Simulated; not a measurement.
Run this with the DFT code, driven from Python and show what comes out.

`csasf6.cif`
```cif
data_CsAsF6
_cell_length_a 5.167077
_cell_length_b 5.167077
_cell_length_c 5.167077
_cell_angle_alpha 96.53077
_cell_angle_beta 96.53077
_cell_angle_gamma 96.53077
_symmetry_space_group_name_H-M 'P 1'
_symmetry_Int_Tables_number 1
loop_
_symmetry_equiv_pos_as_xyz
'x, y, z'
loop_
_atom_site_label
_atom_site_type_symbol
_atom_site_fract_x
_atom_site_fract_y
_atom_site_fract_z
Cs1 Cs    0.500000    0.500000    0.500000
As2 As    0.000000    0.000000    0.000000
F3 F    0.189597    0.275478    0.922345
F4 F    0.275478    0.922345    0.189597
F5 F    0.077655    0.810403    0.724522
F6 F    0.724522    0.077655    0.810403
F7 F    0.810403    0.724522    0.077655
F8 F    0.922345    0.189597    0.275478
```

`scf.py`:
```python
'''Single point of CsAsF6.'''

import dft
from ase.io import read
import numpy as np
from pymatgen.core import Structure

atoms = read('csasf6.cif')
crystal = dft.Crystal.from_ase(atoms)

# the calculation
setup = (
    crystal.calculation()
    .functional(exchange='pbesol', correlation='lyp')
    .pseudopotentials('paw', source='dft')
    .kpoints(4)
    .occupations('Fixed')
    .scf(max_iterations=80, extra_bands=6)
    .compute(forces=True, density_of_states={'energy_step': 0.05})
)
history = []
outcome = setup.session().plan().execute(on_event=lambda event: history.append(event['data']['dr2_ev']) if event['event'] == 'scf_iter' else None)
data = outcome.report
print('density residual by iteration (eV):', ' '.join(f'{value:.1e}' for value in history[:40]))

for key in ('converged', 'n_iterations', 'n_electrons', 'n_kpoints', 'n_pw', 'n_symmetry_ops', 'free_energy_ev', 'fermi_energy_ev'):
    print(f'{key:18s} {data[key]}')

# forces, one row an atom
forces = np.array(data['forces_ev_ang'])
norms = np.linalg.norm(forces, axis=1)
print('largest force {:.4f} eV/A on atom {}'.format(norms.max(), norms.argmax()))
print(np.array2string(forces, precision=4, suppress_small=True))

dos = outcome.density_of_states()
energy = np.asarray(dos.energies_ev) - dos.fermi_ev
states, count = np.asarray(dos.spin_summed_g_bin_mean_per_ev), np.asarray(dos.spin_summed_integrated)
g_fermi = float(np.interp(0.0, energy, states))
print(f'g(E_F) = {g_fermi:.3f} states/eV per cell')
for low, high in ((-10, -6), (-6, -3), (-3, 0), (0, 3)):
    print(f'states between {low} and {high} eV: {np.interp(high, energy, count) - np.interp(low, energy, count):.3f}')

final = Structure(outcome.lattice.cell_ang, [s.symbol for s in outcome.lattice.sites], [s.position_frac for s in outcome.lattice.sites])
# count neighbours out to a fixed multiple of the shortest distance
for index, (site, neighbours) in enumerate(zip(final, final.get_all_neighbors(5.5))):
    first = min(n.nn_distance for n in neighbours)
    shell = [n for n in neighbours if n.nn_distance < 1.2 * first]
    mean = sum(n.nn_distance for n in shell) / len(shell)
    print(f'atom {index} {site.specie.symbol}: {len(shell)} neighbours within 1.2 of the shortest distance, mean {mean:.3f} A')
```

```console
$ python scf.py
DeckWarning: basis.ecutwfc = 1050 eV, auto-derived from the records' recommended cutoffs: set by F (normal level)
density residual by iteration (eV): 6.9e+00 1.8e+00 4.2e-01 3.2e-02 6.8e-04 1.1e-04 9.9e-06 6.9e-07 8.5e-09
converged          True
n_iterations       9
n_electrons        66.0
n_kpoints          14
n_pw               10453
n_symmetry_ops     6
free_energy_ev     -15203.406571720401
fermi_energy_ev    0.6436977736234298
largest force 0.4948 eV/A on atom 2
[[ 0.      0.      0.    ]
 [ 0.      0.     -0.    ]
 [ 0.2448  0.4149 -0.1128]
 [ 0.3844 -0.1492  0.2736]
 [ 0.1919 -0.2245 -0.397 ]
 [-0.3844  0.1492 -0.2736]
 [-0.2448 -0.4149  0.1128]
 [-0.1919  0.2245  0.397 ]]
g(E_F) = 9.096 states/eV per cell
states between -10 and -6 eV: 2.000
states between -6 and -3 eV: 11.828
states between -3 and 0 eV: 28.088
states between 0 and 3 eV: 0.085
atom 0 Cs: 12 neighbours within 1.2 of the shortest distance, mean 3.174 A
atom 1 As: 6 neighbours within 1.2 of the shortest distance, mean 1.746 A
atom 2 F: 1 neighbours within 1.2 of the shortest distance, mean 1.746 A
atom 3 F: 1 neighbours within 1.2 of the shortest distance, mean 1.746 A
atom 4 F: 1 neighbours within 1.2 of the shortest distance, mean 1.746 A
atom 5 F: 1 neighbours within 1.2 of the shortest distance, mean 1.746 A
atom 6 F: 1 neighbours within 1.2 of the shortest distance, mean 1.746 A
atom 7 F: 1 neighbours within 1.2 of the shortest distance, mean 1.746 A
```
(Warnings from the package without file and line.)

Notes:
- The settings weren't tested for convergence.
- Semilocal gaps usually lie well under measured ones.
- Under fixed occupations the level called the Fermi level is the highest filled one on the SCF mesh; off the mesh a filled band can lie a little above it.
- Only differences from the Fermi energy are physical; the zero of the scale is a convention.
- The crystal has a gap of about 5.66 eV on the mesh; bins of finite width blur the band edges.
- This cell is a computed structure, which may not be the phase found in nature.
- The density of states is complete only as far up as bands were computed.
- Wall time of the script: 27 s on 1 thread of Intel(R) Xeon(R) Platinum 8375C CPU @ 2.90GHz (Ice Lake), on a shared host, peak memory 0.86 GiB.

(Lines on the test bed's own set-up are left out of the output.)
